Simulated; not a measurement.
YNi2B2C:

```xyz
6
Lattice="-1.7744 1.7744 5.1863 1.7744 -1.7744 5.1863 1.7744 1.7744 -5.1863" Properties=species:S:1:pos:R:3 pbc="T T T"
Y     0.0000    0.0000    5.1863
Ni    1.7744    0.0000    2.5931
Ni    0.0000    1.7744    2.5931
C     0.0000    0.0000    0.0000
B     0.0000    0.0000    8.8799
B     0.0000    0.0000    1.4926
```

The cell is a database's computed one.

Base run:

| Property | Result |
| --- | --- |
| Program | unnamed code |
| Functional | PBE |
| Potentials or basis | built-in PAW |
| Cutoff | 420 eV (not typed: the program's choice for these potentials) |
| k mesh | 9 × 9 × 9 |
| Occupations | fermi-dirac, width 0.05 eV |
| Spin | collinear spin, ferromagnetic start |
| Starting moments | [0.0, 2.0, 2.0, 0.0, 0.0, 0.0] μB |
| Fixed moment | 4 μB |

Its results: pressure 8.0 GPa; site moments Y +0.24; Ni +0.98; C +0.19; B +0.08 μB.

Q: After a change of settings the same cell gave: pressure 0.3 GPa; site moments Y +0.03; Ni +0.16; C +0.01; B +0.01 μB. Which change was it?
A. fixed moment from 4 μB to 2.5 μB; moments at the start from [0.0, 2.0, 2.0, 0.0, 0.0, 0.0] to [0.0, 1.25, 1.25, 0.0, 0.0, 0.0]
B. fixed moment from 4 μB to 1.5 μB; moments at the start from [0.0, 2.0, 2.0, 0.0, 0.0, 0.0] to [0.0, 0.75, 0.75, 0.0, 0.0, 0.0]
C. fixed moment from 4 μB to 0.5 μB; moments at the start from [0.0, 2.0, 2.0, 0.0, 0.0, 0.0] to [0.0, 0.25, 0.25, 0.0, 0.0, 0.0]
D. fixed moment from 4 μB to 3 μB; moments at the start from [0.0, 2.0, 2.0, 0.0, 0.0, 0.0] to [0.0, 1.5, 1.5, 0.0, 0.0, 0.0]

A: C.

Caveats: the total moment is fixed, so each spin has its own Fermi level; the thresholds are loose for stress.

Run times: 7 timed runs behind this (PBE single point; inputs of 6 atoms) took 12 to 23 s of wall time each (median 20 s), on 2 threads of Intel Xeon Platinum 8259CL (Skylake/Cascade Lake). Launch command: `dft run input.yaml --threads 2 --pin off --max-ram 5632MiB --backend cpu --events-out ev --progress --plain --runs-dir out`. The hosts were shared with other jobs. The program was a development build.
